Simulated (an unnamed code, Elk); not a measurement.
**Ti: levels with and without spin–orbit coupling**

```
CELL_PARAMETERS angstrom
-1.62582 1.62582 1.62582
1.62582 -1.62582 1.62582
1.62582 1.62582 -1.62582
ATOMIC_POSITIONS crystal
Ti 0.00000 0.00000 0.00000
```

Conventional cell: a = 3.252 Å, b = 3.252 Å, c = 3.252 Å, α = 90.00°, β = 90.00°, γ = 90.00°. Around Ti (atom 1) lie 8 Ti at 2.82 Å.

Structure from Materials Project entry mp-73 (possibly hypothetical), not relaxed further.

Methods: DFT, PBE, all-electron APW+lo, Dirac cores, scalar-relativistic bands (Elk 11.2.3 with local patches); DFT, PBE, all-electron APW+lo, Dirac cores, scalar-relativistic bands with second-variational spin-orbit coupling (Elk 11.2.3 with local patches).

Sampling and basis: a Γ-centred 12×12×12 k mesh, Fermi–Dirac smearing of 0.0544 eV, R·Kmax = 8 on the mean sphere radius, lmax = 10, no spin polarisation; the unnamed code's LAPW agrees with Elk's plain run of this crystal in finding no gap (where the two part, Elk's levels and gaps are left out).

Levels between -6 and 4 eV, each run counted from its own valence-band top where it has a gap, else its Fermi level. Scalar levels are listed once for both spins; with the coupling every spinor state is counted. Levels near the edges of the range can cross them.

(1) At Γ (0.000, 0.000, 0.000) the scalar-relativistic levels are -5.96, 0.99 (×3), 2.78 (×2). What are they with spin–orbit coupling?

(2) At P (0.250, 0.250, 0.250) the scalar-relativistic levels are -0.62 (×3), 3.19 (×2). What are they with spin–orbit coupling?

Results:

(1) -5.96 (×2), 0.99 (×4), 1.01 (×2), 2.78 (×4).

(2) -0.64 (×2), -0.61 (×4), 3.19 (×4).

Wall times: unnamed code, 4.9 s on one thread of Intel Xeon 6975P-C (Granite Rapids). Each time covers all that its run computed. Some hosts were shared, so the times are rough. The unnamed code was a development build.
